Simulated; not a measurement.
# Ca2Si — electric field gradients

The cell is a Materials Project structure (computed, not necessarily an observed phase).

```
Ca Si
1.0
     7.60545    0.00000    0.00000
     0.00000    4.83215    0.00000
     0.00000    0.00000    9.02186
Ca Si
8 4
Cartesian
  2.6289 3.6241 0.6773
  4.9765 1.2080 8.3446
  6.4316 3.6241 3.8337
  1.1738 1.2080 5.1882
  0.1452 1.2080 1.6112
  7.4603 3.6241 7.4106
  3.9479 1.2080 2.8997
  3.6575 3.6241 6.1221
  5.7273 1.2080 5.4493
  1.8782 3.6241 3.5726
  1.9246 1.2080 8.0835
  5.6809 3.6241 0.9384
```

Sites (sets of like atoms) are named by element and the number of their first atom in this list.

All values are calculated (DFT, r2SCAN, plane waves and PAW, scalar-relativistic, 500 eV cutoff, Γ-centred 4×6×3 k-points, Fermi–Dirac smearing 0.02 eV), not measured.

Conventions: |V_zz| ≥ |V_yy| ≥ |V_xx|, η = (V_xx − V_yy)/V_zz, C_Q = eQV_zz/h. Directions are in the Cartesian axes of the cell vectors above, for the atom listed; none is given where the gradient is under 0.02 or η is above 0.95.

Question: Give the quadrupolar parameters of the distinct sites.

Answer: 

```
site  first atom                                                    first shell  V_zz (10²¹ V/m²)     η  direction of V_zz (x, y, z)
 Ca1           1                       4 Si at 2.99–3.06 Å, 8 Ca at 3.54–3.72 Å              1.32  0.10              1.00 0.00 -0.08
 Ca5           5  3 Si at 3.11–3.25 Å; also 5 Ca at 3.54–3.60 Å, 2 Si at 3.56 Å              1.03  0.45              -0.11 0.00 0.99
  Si           9                                            9 Ca at 2.99–3.56 Å              0.47  0.51               0.55 0.00 0.84
```

With a gap of 0.5 eV on this mesh, small gradients can still move by 0.1 × 10²¹ V/m² or more as the k-mesh gets denser.

Hardware: 1 thread of Intel Xeon 6975P-C (Granite Rapids) (x86_64; 16 cores open to the job, memory cap 2.5 GiB, no GPU), a shared host with a load of 0.2 a core. Wall time 33 s, CPU time 33 s, peak memory 1.4 GiB.
